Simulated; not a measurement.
## How much do the gradients of Li₄Al₃Ge₃ClO₁₂ depend on the method?

Cell: a Materials Project structure (computed, not necessarily an observed phase).

Space group P-43n (No. 218); a = 8.7180 Å.

```csv
site,Wyckoff,site symmetry,x,y,z
Li,8e,.3.,0.8269,0.8269,0.1731
Al,6c,-4..,0.0000,0.7500,0.5000
Ge,6d,-4..,0.0000,0.5000,0.2500
Cl,2a,23.,0.0000,0.0000,0.0000
O,24i,1,0.4019,0.8621,0.8623
```

One atom of each set is listed.

First run. All values are calculated (DFT, PBE, plane waves and PAW, scalar-relativistic, 420 eV cutoff, Γ-centred 3×3×3 k-points, Fermi–Dirac smearing 0.02 eV), not measured.

```
site  V_zz (10²¹ V/m²)     η
  Li             0.024  0.00
  Al            <0.005     –
  Ge              0.41  0.00
   O              9.16  0.54
```

Second run. The same atoms and settings, except that the functional is r2SCAN and the cutoff is 500 eV.

Task: Given the first result, estimate the second.

Result: 

| site | V_zz | η | change of V_zz |
| --- | --- | --- | --- |
| Li | 0.031 | 0.00 | +0.01 |
| Al | 0.034 | 0.00 | +0.03 |
| Ge | 0.44 | 0.00 | +0.03 |
| O | 9.13 | 0.52 | -0.03 |

The largest change of V_zz is on Ge, from 0.41 to 0.44. The whole tensor moves most on O, by 0.17 along its most changed direction. Sites without a gradient aren't listed.

For the second run: The largest force is 0.4 eV/Å, so the atoms aren't at the calculated equilibrium and relaxing them would move these values.

Of two timed runs behind this (inputs of 46 atoms), the shorter needed 85 s of wall time and the longer 2.5 min, on one thread of Arm Neoverse V2. Launch command: `dft run input.yaml --threads 1 --pin off --max-ram 2560MiB --backend cpu --events-out ev --progress --plain --runs-dir out`. The hosts were shared, so the times are rough. The program was a development build.
